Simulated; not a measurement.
# HgPd (database structure): how the settings move a single-point run

Aim: see which settings change the result for HgPd (database structure), by how much, and at what cost.

Computed with an electronic-structure code (reference: DFT PBE, plane waves, PAW, scalar-relativistic, no spin polarisation, unless a step's input says otherwise).

### Step 1. The starting structure

It takes space group P4/mmm (No. 123, tetragonal). The conventional cell has a = 3.064 Å, b = 3.064 Å, c = 3.734 Å, α = 90.00°, β = 90.00°, γ = 90.00°. Around Hg (site symmetry 4/mmm) lie 8 Pd at 2.86 Å and 4 Hg at 3.06 Å. Around Pd (site symmetry 4/mmm) lie 8 Hg at 2.86 Å and 4 Pd at 3.06 Å.

Structure file:

```cif
data_structure
_symmetry_space_group_name_H-M 'P 1'
_symmetry_Int_Tables_number 1
_cell_length_a 4.3333
_cell_length_b 4.3333
_cell_length_c 3.7336
_cell_angle_alpha 90.000
_cell_angle_beta 90.000
_cell_angle_gamma 90.000
_cell_volume 70.11
loop_
_atom_site_label
_atom_site_type_symbol
_atom_site_fract_x
_atom_site_fract_y
_atom_site_fract_z
_atom_site_occupancy
Hg1 Hg 0.00000 0.00000 0.00000 1
Pd1 Pd 0.00000 0.50000 0.50000 1
Pd2 Pd 0.50000 0.00000 0.50000 1
Hg2 Hg 0.50000 0.50000 0.00000 1
```

### Step 2. Reference

The input, input.yaml:

```yaml
crystal:
  lattice:
    - [4.33328849, 0.0, 0.0]
    - [0.0, 4.33328849, 0.0]
    - [0.0, 0.0, 3.73360586]
  atoms:
    - { symbol: Hg, position: [0.0, 0.0, 0.0] }
    - { symbol: Pd, position: [0.0, 0.5, 0.5] }
    - { symbol: Pd, position: [0.5, 0.0, 0.5] }
    - { symbol: Hg, position: [0.5, 0.5, 0.0] }
  symmetry: { tolerance: 0.0003 }
kpoints:
  mp_grid: { grid: [4, 4, 5], shift: [0, 0, 0] }
magnetization:
  spin_polarized: false
scf:
  occupations: { method: gaussian, width: 0.0952 }
hamiltonian:
  pseudopotentials: { kind: paw }
  xc: pbe
basis:
  ecutwfc: 420
output:
  forces: true
  stress: true
  eigenvalues: true
  write_density: true
  write_potential: true
  elf: true
  volumetric_format: npy
```

On the command line:

```
$ dft run input.yaml --threads 1 --pin off --max-ram 2560MiB --backend cpu --events-out ev --progress --plain --runs-dir out
```

### Step 3. Changed: preconditioner local_kerker, ecutrho_ratio 9

Edit input.yaml of step 2 so:

```diff
@@ -17,2 +17,3 @@
   occupations: { method: gaussian, width: 0.0952 }
+  mixing: { preconditioner: local_kerker }
 hamiltonian:
@@ -22,2 +23,3 @@
   ecutwfc: 420
+  ecutrho_ratio: 9
 output:
@@ -26,5 +28 @@
   eigenvalues: true
-  write_density: true
-  write_potential: true
-  elf: true
-  volumetric_format: npy
```

### Step 4. Changing settings: chi_scale 0.1, dispersion d3bjatm

Edit input.yaml of step 2 so:

```diff
@@ -17,2 +17,3 @@
   occupations: { method: gaussian, width: 0.0952 }
+  initial_density: { chi_scale: 0.1 }
 hamiltonian:
@@ -20,2 +21,3 @@
   xc: pbe
+  dispersion: d3bjatm
 basis:
@@ -26,5 +28 @@
   eigenvalues: true
-  write_density: true
-  write_potential: true
-  elf: true
-  volumetric_format: npy
```

### Step 5. Variant: preconditioner kerker

Edit input.yaml of step 2 so:

```diff
@@ -17,2 +17,3 @@
   occupations: { method: gaussian, width: 0.0952 }
+  mixing: { preconditioner: kerker }
 hamiltonian:
```

### Step 6. Changed: mp_grid.grid [5, 5, 6], n_extra_bands 32, ecutwfc 700 eV

Edit input.yaml of step 2 so:

```diff
@@ -12,3 +12,3 @@
 kpoints:
-  mp_grid: { grid: [4, 4, 5], shift: [0, 0, 0] }
+  mp_grid: { grid: [5, 5, 6], shift: [0, 0, 0] }
 magnetization:
@@ -17,2 +17,3 @@
   occupations: { method: gaussian, width: 0.0952 }
+  n_extra_bands: 32
 hamiltonian:
@@ -21,3 +22,3 @@
 basis:
-  ecutwfc: 420
+  ecutwfc: "700 eV"
 output:
```

Q: Predict the outcome of this session. Wanted: for each run, ending; energy change; pressure; gap; force.

As calculated:

```csv
run,ending,energy change,pressure (GPa),gap (eV),force (eV/Å),cycles,time
reference,converged,0,3.4,0.00,0.00,6,3.8 s
"1: preconditioner local_kerker, ecutrho_ratio 9",converged,0.0 meV/atom,3.4,0.00,0.00,6,3.1 s
"2: chi_scale 0.1, dispersion d3bjatm",converged,-511.4 meV/atom (offset of the dispersion model),-0.8,0.00,0.00,8,3.2 s
3: preconditioner kerker,converged,0.0 meV/atom,3.4,0.00,0.00,7,3.9 s
"4: mp_grid.grid [5, 5, 6], n_extra_bands 32, ecutwfc 700 eV",converged,+15.1 meV/atom,3.5,0.00,0.00,6,14 s
```

Times don't compare one to one where runs were asked for different outputs or read a saved state (see the inputs); cycles may leave out searches for a lower state.

Residual by cycle in the longest SCF loop of each run; runs are numbered as in the table. The quantity is the density residual dr2, in eV.

```csv
cycle,reference,run 1,run 2,run 3,run 4
1,0.00433,0.00433,19.7,0.00433,0.008
2,0.00122,9.8e-4,3.53,0.00117,0.00165
3,2.0e-5,2.7e-5,0.125,7.8e-5,1.1e-5
4,2.2e-6,3.2e-6,0.00249,1.6e-5,3.3e-7
5,1.6e-7,8.3e-8,1.1e-4,3.1e-6,3.7e-9
6,1.1e-8,3.8e-9,6.0e-6,1.1e-7,4.1e-10
7,-,-,3.3e-7,5.1e-9,-
8,-,-,1.5e-8,-,-
```

Of the converged runs whose energies compare with the reference's, «mp_grid.grid [5, 5, 6], n_extra_bands 32, ecutwfc 700 eV» moves the energy most (+15.1 meV/atom). The pressure spans -0.8 to 3.5 GPa over the reference and the converged variants.

The reference has limits of its own: its mesh is coarse for a cell with so small a gap or none.

Cost: 5 timed runs behind this (inputs of 4 atoms) took 3.1 to 14 s of wall time each (median 3.8 s), on one thread of Intel Xeon Platinum 8259CL (Skylake/Cascade Lake). The hosts were shared, and the program was a development build.
